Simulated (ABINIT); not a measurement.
Crystal: TlCl.

```
Tl Cl
1.0
     3.83400    0.00000    0.00000
     0.00000    3.83400    0.00000
     0.00000    0.00000    3.83400
Tl Cl
1 1
Cartesian
  0.0000 0.0000 0.0000
  1.9170 1.9170 1.9170
```

Base run:

| Item | Value |
| --- | --- |
| Program | ABINIT 10.8.3 (patched build) |
| Functional | LDA |
| Potentials or basis | JTH PAW LDA v2.0 |
| Cutoff | 680 eV |
| k mesh | 9 × 9 × 9 |
| Occupations | fermi-dirac, width 0.05 eV |
| Spin | no spin polarisation |

Its results: band gap on the k mesh 2.18 eV, direct; pressure -3.5 GPa.

Problem. The run is repeated on the same cell with these changes: k mesh from 9 × 9 × 9 to 6 × 6 × 6. What comes out?

Solution. Band gap on the k mesh 1.87 eV, direct; pressure -3.5 GPa.

Caveats: spin-orbit coupling is left out, which as a rule narrows the gap of such compounds by several tenths of an eV; an odd mesh through Γ misses points on the zone boundary, where band edges often lie (some runs).

Of two timed runs behind this (LDA single point; inputs of 2 atoms), the shorter needed 33 s of wall time and the longer 59 s, on one thread of Intel Xeon Platinum 8375C (Ice Lake). Launch command: `abinit run.abi > log 2>&1`. The hosts were shared, so the times are rough.
